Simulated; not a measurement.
# Nb2SnC (P6_3/mmc): band structure with LDA

Aim: the band structure of Nb2SnC with LDA.

All numbers are computed with an electronic-structure code; they aren't measurements. Logs are shortened: lines on timing, memory, paths and dates and some standing lists are left out, and cuts for length are marked.

### 1 Starting point

It takes space group P6_3/mmc (No. 194, hexagonal). The conventional cell has a = 3.283 Å, b = 3.283 Å, c = 13.769 Å, α = 90.00°, β = 90.00°, γ = 120.00°. Sn (site symmetry -6m2) is surrounded by 6 Nb at 2.98 Å and 6 Sn at 3.28 Å. Around Nb (site symmetry 3m) lie 3 C at 2.22 Å. C (site symmetry -3m) has 6 Nb at 2.22 Å as nearest neighbours.

The cell comes from a database or a generator and needn't be the stable form of this composition.

### 2 Band structure, LDA

Input file input.yaml:

```yaml
crystal:
  lattice:
    - [3.2832070688, 0.0, 0.0]
    - [-1.6416035344, 2.8433407275, 0.0]
    - [0.0, 0.0, 13.76861158]
  atoms:
    - { symbol: Sn, position: [0.6666666667, 0.3333333333, 0.25] }
    - { symbol: Sn, position: [0.3333333333, 0.6666666667, 0.75] }
    - { symbol: Nb, position: [0.6666666667, 0.3333333333, 0.91668429] }
    - { symbol: Nb, position: [0.6666666667, 0.3333333333, 0.58331571] }
    - { symbol: Nb, position: [0.3333333333, 0.6666666667, 0.41668429] }
    - { symbol: Nb, position: [0.3333333333, 0.6666666667, 0.08331571] }
    - { symbol: C, position: [0.0, 0.0, 0.5] }
    - { symbol: C, position: [0.0, 0.0, 0.0] }
hamiltonian:
  xc: lda
  pseudopotentials: { kind: paw }
kpoints:
  mp_grid: { grid: [9, 9, 2] }
  band_path:
    path:
      - [[0.0, 0.0, 0.0], [0.5, 0.0, 0.0], [0.3333333333, 0.3333333333, 0.0], [0.0, 0.0, 0.0], [0.0, 0.0, 0.5], [0.5, 0.0, 0.5], [0.3333333333, 0.3333333333, 0.5], [0.0, 0.0, 0.5]]
      - [[0.5, 0.0, 0.5], [0.5, 0.0, 0.0]]
      - [[0.3333333333, 0.3333333333, 0.0], [0.3333333333, 0.3333333333, 0.5]]
    npoints: 10
scf:
  occupations: { method: fermi_dirac, width: 0.05 }
  n_extra_bands: 20
output:
  forces: true
  stress: true
  eigenvalues: true
  fatbands: true
```

Potentials or basis: built-in PAW.

Started as:

```sh
$ dft run input.yaml --threads 4 --pin off --max-ram 11264MiB --backend cpu --events-out ev --progress --plain --runs-dir out
```

What it wrote:

```text
Warning: RAYON_NUM_THREADS=4 ignored (pool sized by the plan → 4); use --threads N
scf.n_extra_bands = 20 over 44 filled bands (N_el = 88.0): the run solves 64 bands
Engine: dft, x86_64-unknown-linux-gnu
Pseudopotentials: kind: paw
Pseudopotential: Sn, paw, valence charge 14, recommended cutoff 420 eV (normal), Sn.paw
Pseudopotential: Nb, paw, valence charge 13, recommended cutoff 420 eV (normal), Nb.paw
Pseudopotential: C, paw, valence charge 4, recommended cutoff 420 eV (normal), C.paw
Functional definition: SPW92
  exchange = slater_x
  correlation = pw_c
Crystal: 8 atoms, lattice volume = 128.534 Å³
Basis set: ecut = 420 eV, 2567 PW (Γ)
Bands: 64, of which v1, the nominal top of the filled ones, is band 44 counted from 1 (43 counted from 0)
Symmetry: 24 space group operations
Space group: P63/mmc (ITA 194), of the structure as read, at distance tolerance 5.0e-5 Å
k-points: 24 of 162
Non-local potential: Sn, projectors of the file, l = 0: 2, l = 1: 2, l = 2: 2, l = 3: 2
Non-local potential: Nb, projectors of the file, l = 0: 3, l = 1: 2, l = 2: 2, l = 3: 1
Non-local potential: C, projectors of the file, l = 0: 2, l = 1: 2, l = 2: 1
PAW form: soft (Blöchl's): semilocal exchange-correlation on the pseudo side does not see the compensation charge
PAW frozen core: Sn, regenerated for the run's functional, and the local potential with it (the file was generated under x = pbe(κ = 0.804, μ = 0.2195149727645171), c = pbe(β = 0.06672455060314922))
PAW frozen core: Nb, regenerated for the run's functional, and the local potential with it (the file was generated under x = pbe(κ = 0.804, μ = 0.2195149727645171), c = pbe(β = 0.06672455060314922))
PAW frozen core: C, regenerated for the run's functional, and the local potential with it (the file was generated under x = pbe(κ = 0.804, μ = 0.2195149727645171), c = pbe(β = 0.06672455060314922))
PAW one-centre angular grid: Sn, 590 points (default); XC on 64 Gauss nodes
PAW one-centre angular grid: Nb, 590 points (default); XC on 64 Gauss nodes
PAW one-centre angular grid: C, 110 points (default); XC on 64 Gauss nodes
Initial density: superposition of atomic densities (neutral atoms: chi_scale 0, normalization atom), corrected by the library's trained network
Initial wavefunctions: pseudopotential atomic-orbital guess
Functional: x = slater, c = lda
SCF iter   1: F=—  HF=-30019.452438 eV  |F-HF|=—  |Δ(HF+E_count)|=         —  Δρ=8.20e-3  dr2=4.55e-2  ethr=1.77e-3  ⟨swp⟩=6.0  Hψ=6565  notcnv=0  defer=18
preconditioner: auto → Kerker (q_TF=auto, 2.561 Å⁻¹)  [metal: Δε(μ)=0.029 eV  Ē_g=14.187 eV  σ=0.050 eV  W_gap=0.14  n_scr=40 (ndim 8)  ℏωp=24.5 eV  f_vac=0.000  D(μ)=4.26/eV (n_scr^D=40)]
SCF iter   2: F=—  HF=-30019.444532 eV  |F-HF|=—  |Δ(HF+E_count)|=   7.91e-3  Δρ=4.43e-3  dr2=1.67e-2  ethr=5.17e-5  ⟨swp⟩=1.2  Hψ=1795  notcnv=0  defer=120
SCF iter   3: F=—  HF=-30019.440647 eV  |F-HF|=—  |Δ(HF+E_count)|=   3.88e-3  Δρ=5.70e-4  dr2=7.91e-4  ethr=1.90e-5  ⟨swp⟩=2.2  Hψ=1619  notcnv=0  defer=120
SCF iter   4: F=—  HF=-30019.440443 eV  |F-HF|=—  |Δ(HF+E_count)|=   2.04e-4  Δρ=1.88e-4  dr2=8.75e-5  ethr=8.99e-7  ⟨swp⟩=2.1  Hψ=1617  notcnv=0  defer=120
SCF iter   5: F=—  HF=-30019.440412 eV  |F-HF|=—  |Δ(HF+E_count)|=   3.11e-5  Δρ=2.71e-5  dr2=1.72e-6  ethr=9.94e-8  ⟨swp⟩=2.0  Hψ=1939  notcnv=0  defer=120
SCF iter   6: F=—  HF=-30019.440412 eV  |F-HF|=—  |Δ(HF+E_count)|=   1.96e-7  Δρ=6.90e-6  dr2=1.89e-7  ethr=1.95e-9  ⟨swp⟩=2.2  Hψ=1622  notcnv=0  defer=120
SCF iter   7: F=-30019.440412 eV  HF=-30019.440412 eV  |F-HF|=4.09e-9  |Δ(HF+E_count)|=   2.63e-8  Δρ=1.69e-6  dr2=6.31e-9  ethr=1.14e-10  ⟨swp⟩=9.1  Hψ=6122  notcnv=0
SCF 1 converged in 7 iterations: F = -30019.440412 eV  dr2 = 6.31e-9
NSCF: frozen V_eff on 93 k-points
SCF converged after 7 iterations
Free energy (F): -30019.440412 eV
Harris-Foulkes:  -30019.440412 eV  (|F-HF|=4.09e-9)
Internal energy: -30019.406652 eV  (E = F + TS)
E sigma→0 (E₀):  -30019.423532 eV
Entropy (-TS):   -0.033760 eV (-4.220 meV/atom)
Fermi energy:    16.132238 eV
--- Per-component energies (eV) ---
  E_band       = -360.780715
  E_kinetic    = 2133.110870
  E_local      = -4455.035472  (includes V_loc(G=0)·N_el)
  E_nonlocal   = 493.952997
  E_hartree    = 1903.422745
  E_xc         = -1553.033888
  E_vxc        = -1169.126843  (∫ρ·V_xc dr)
  E_paw        = -20034.466874  (= ΣΔE_a)
  E_vpaw       = -1170.530278  (= ΣTr[D̂ρ^β])
  E_aug_tail   = 0.000040  (compensation charges beyond the density's cutoff)
  E_ewald      = -8510.035309
  E_core_change = 2.678239  (= ΣΔE_core)
  E_smearing   = -0.033760  (= −TS)
  E_closure    = 0.000000  (closes the sum)
  Σ components = -30019.440412   (vs F -30019.440412, Δ=0.00e0)
--- Forces (eV/Å), atoms counted from 1 ---
  atom   1  Sn     0.00000000    -0.00000000     0.00000000
  atom   2  Sn     0.00000000     0.00000000     0.00000000
  atom   3  Nb     0.00000000    -0.00000000     0.66179482
  atom   4  Nb     0.00000000    -0.00000000    -0.66179482
  atom   5  Nb     0.00000000     0.00000000     0.66179482
  atom   6  Nb     0.00000000     0.00000000    -0.66179482
  atom   7  C     -0.00000000    -0.00000000     0.00000000
  atom   8  C      0.00000000    -0.00000000     0.00000000
  max |Σ_I F_I| component: 9.25e-17 eV/Å
--- Stress (GPa, compression-positive) ---
      -10.223361       0.000000       0.000000
        0.000000     -10.223361       0.000000
        0.000000       0.000000      -9.526723
  P = ⅓ Tr σ = -9.9911 GPa (-99.911 kbar)
--- Band table (eV; the first three rows and the last of 24) ---
  k-point 0: bands = ["-39.0081", "-39.0079", "-38.9007", "-38.9005", "-15.5005", "-15.4928", "-14.9551", "-14.9551", "-14.9550", "-14.9550", "-14.8937", "-14.8848", "-14.8518", "-14.8518", "-14.8517", "-14.8517", "-5.2944", "-5.2944", "-5.2943", "-5.2943", "-5.2146", "-5.2141", "-5.1288", "-5.1288", "-5.1288", "-5.1288", "4.2396", "4.6156", "5.6019", "6.2846", "9.6347", "10.3437", "11.8322", "11.8322", "11.8664", "11.8664", "12.5997", "13.3239", "15.3385", "15.3385", "15.3578", "15.3578", "15.5921", "15.8196", "16.6459", "16.6459", "16.9206", "16.9206", "18.0919", "18.0919", "18.1386", "18.1386", "19.0676", "19.1691", "19.6876", "20.8720", "20.8720", "21.8645", "21.9947", "21.9947", "22.1009", "23.7192", "23.7192", "24.9029"]
  k-point 1: bands = ["-39.0080", "-39.0080", "-38.9006", "-38.9006", "-15.4966", "-15.4966", "-14.9551", "-14.9551", "-14.9551", "-14.9551", "-14.8892", "-14.8892", "-14.8518", "-14.8518", "-14.8518", "-14.8518", "-5.2944", "-5.2944", "-5.2944", "-5.2944", "-5.2143", "-5.2143", "-5.1288", "-5.1288", "-5.1288", "-5.1288", "4.3928", "4.3928", "5.9665", "5.9665", "9.9749", "9.9749", "11.8492", "11.8492", "11.8492", "11.8492", "12.9737", "12.9737", "15.3484", "15.3484", "15.3484", "15.3484", "15.7185", "15.7185", "16.7758", "16.7758", "16.7758", "16.7758", "18.1157", "18.1157", "18.1157", "18.1157", "19.1016", "19.1016", "20.3574", "20.3574", "21.3443", "21.3443", "21.3443", "21.3443", "23.9955", "23.9955", "24.4047", "24.4047"]
  k-point 2: bands = ["-39.0002", "-39.0000", "-38.8984", "-38.8983", "-15.4865", "-15.4799", "-15.0366", "-15.0342", "-14.9763", "-14.9762", "-14.8950", "-14.8937", "-14.8704", "-14.8651", "-14.8546", "-14.8544", "-5.2989", "-5.2989", "-5.2727", "-5.2726", "-5.2001", "-5.1997", "-5.1403", "-5.1399", "-5.1315", "-5.1315", "4.4387", "4.7488", "5.8221", "6.3657", "9.9231", "10.5920", "11.2890", "11.6912", "11.9166", "11.9458", "13.1257", "13.3304", "14.9393", "15.0183", "15.4793", "15.4798", "15.5298", "15.8186", "16.0393", "16.5431", "16.6403", "16.8837", "18.1557", "18.2002", "18.2361", "18.3079", "19.6274", "19.9283", "20.0515", "20.3059", "20.8821", "21.6802", "21.9024", "22.0601", "22.5988", "22.6785", "23.1045", "23.4215"]
  k-point 23: bands = ["-38.9049", "-38.9049", "-38.9049", "-38.9049", "-15.3669", "-15.3669", "-15.3609", "-15.3609", "-15.3602", "-15.3602", "-15.0811", "-15.0811", "-14.9398", "-14.9398", "-14.9396", "-14.9396", "-5.2108", "-5.2108", "-5.2053", "-5.2053", "-5.1983", "-5.1983", "-5.1906", "-5.1906", "-5.0889", "-5.0889", "5.5009", "5.5009", "9.8038", "9.8038", "11.1936", "11.1936", "11.5757", "11.5757", "12.1746", "12.1746", "12.8381", "12.8381", "13.0354", "13.0354", "13.6656", "13.6656", "15.2133", "15.2133", "15.9155", "15.9155", "17.3108", "17.3108", "17.7714", "17.7714", "18.2890", "18.2890", "19.2470", "19.2470", "20.0727", "20.0727", "20.9557", "20.9557", "21.7618", "21.7618", "21.9509", "21.9509", "23.2579", "23.2579"]
```

Wall time 23 s (4 threads of Intel Xeon at 2.50GHz (Skylake/Cascade Lake), shared host); peak memory 0.72 GiB.

Results:

```yaml
Free_energy: -30019.4404 eV
Pressure: -10.0 GPa
Largest_force: 0.662 eV/Å
Band_gap_on_the_k_mesh: none (metal or under the smearing width)
```

Forces in eV/Å, atoms in the order of the input:
```
Sn   0.000  0.000  0.000
Sn   0.000  0.000  0.000
Nb   0.000  0.000  0.662
Nb   0.000  0.000 -0.662
Nb   0.000  0.000  0.662
Nb   0.000  0.000 -0.662
C    0.000  0.000  0.000
C    0.000  0.000  0.000
```

Stress tensor (GPa, compression positive):
```
-10.22   0.00   0.00
  0.00 -10.22   0.00
  0.00   0.00  -9.53
```

Levels at the corners of the path, in eV from the Fermi level:
```tsv
point	band 40	band 41	band 42	band 43	band 44	band 45	band 46	band 47	band 48	band 49
Γ	-0.79	-0.77	-0.77	-0.54	-0.31	0.51	0.51	0.79	0.79	1.96
M	-2.96	-2.47	-2.41	0.53	0.90	1.36	1.39	1.70	1.86	2.28
K	-2.86	-2.70	-2.70	-1.62	-0.08	-0.08	0.07	0.82	0.82	1.02
Γ	-0.79	-0.77	-0.77	-0.54	-0.31	0.51	0.51	0.79	0.79	1.96
A	-0.78	-0.78	-0.78	-0.41	-0.41	0.64	0.64	0.64	0.64	1.98
L	-2.96	-2.44	-2.44	0.84	0.84	1.16	1.16	1.83	1.83	2.40
H	-3.10	-2.47	-2.47	-0.92	-0.92	-0.22	-0.22	1.18	1.18	1.64
A	-0.78	-0.78	-0.78	-0.41	-0.41	0.64	0.64	0.64	0.64	1.98
L	-2.96	-2.44	-2.44	0.84	0.84	1.16	1.16	1.83	1.83	2.40
M	-2.96	-2.47	-2.41	0.53	0.90	1.36	1.39	1.70	1.86	2.28
K	-2.86	-2.70	-2.70	-1.62	-0.08	-0.08	0.07	0.82	0.82	1.02
H	-3.10	-2.47	-2.47	-0.92	-0.92	-0.22	-0.22	1.18	1.18	1.64
```

Caveat: spin-orbit coupling is left out, which moves the levels of the heavy elements; the PAW data sets come from PBE, with cores solved anew for the run's functional, which leaves a small shift of forces and pressure.
